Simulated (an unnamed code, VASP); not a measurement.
## One calculation of HgSe, two programs

Contents of INCAR:

```
SYSTEM = HgSe
  PREC = Accurate
  ENCUT = 520
  EDIFF = 1E-7
  ISMEAR = -1
  SIGMA = 0.01
  LREAL = .FALSE.
  LASPH = .TRUE.
  NELM = 150
  ALGO = Fast
  ISIF = 2
  LWAVE = .FALSE.
  LCHARG = .TRUE.
  MAGMOM = 0 0 0 0 0 0
  LORBIT = 11
  LSORBIT = .TRUE.
  GGA_COMPAT = .FALSE.
  LORBMOM = .TRUE.
  GGA = PE
  LVHAR = .TRUE.
  NBANDS = 30
```

File KPOINTS:

```
regular mesh
0
G
  8 8 8
  0 0 0
```

Contents of POSCAR:

```
HgSe
1.0
    0.0000000000      3.0360000000      3.0360000000
    3.0360000000      0.0000000000      3.0360000000
    3.0360000000      3.0360000000      0.0000000000
Hg Se
1 1
Direct
    0.0000000000      0.0000000000      0.0000000000
    0.7500000000      0.7500000000      0.7500000000
```

Input for the unnamed code:

```yaml
crystal:
  lattice:
    - [0.0, 3.036, 3.036]
    - [3.036, 0.0, 3.036]
    - [3.036, 3.036, 0.0]
  atoms:
    - { symbol: Hg, position: [0.0, 0.0, 0.0] }
    - { symbol: Se, position: [0.75, 0.75, 0.75] }
kpoints:
  mp_grid: { grid: [8, 8, 8] }
  band_path:
    path:
      - [0.0, 0.0, 0.0]
      - [-0.5, -0.5, 0.0]
      - [-0.375, -0.375, 0.25]
      - [-0.375, 0.0, 0.375]
      - [0.0, 0.0, 0.0]
      - [0.0, 0.0, 0.5]
      - [-0.5, -0.25, 0.25]
      - [-0.5, -0.5, 0.0]
    npoints: 5
scf:
  occupations: { method: fermi_dirac, width: 0.01 }
hamiltonian:
  xc: pbe
  pseudopotentials: { kind: all_electron, lapw: { basis_error: 0.0005 } }
output:
  forces: true
  stress: true
  eigenvalues: true
magnetization:
  noncollinear: true
  spin_orbit: true
```

Alike in both runs: task single point; functional PBE; k mesh 8 × 8 × 8; occupations fermi-dirac, width 0.01 eV; non-collinear spin, spin-orbit coupling.

|  | VASP | unnamed code |
| --- | --- | --- |
| version | VASP 6.6.1 | unnamed code |
| potentials or method | VASP PAW PBE potentials, release 64 (Hg, Se) | all-electron LAPW |
| plane-wave cutoff (eV) | 520 | see its input |

VASP gave:

* pressure (GPa): 4.8
* net moment per atom (μB): 0.00

What did the unnamed code give for the same quantities?

Pressure (GPa): 4.3; net moment per atom (μB): 0.00.

The unnamed code ran all-electron here, so the differences hold the error of VASP's frozen core and of both bases.
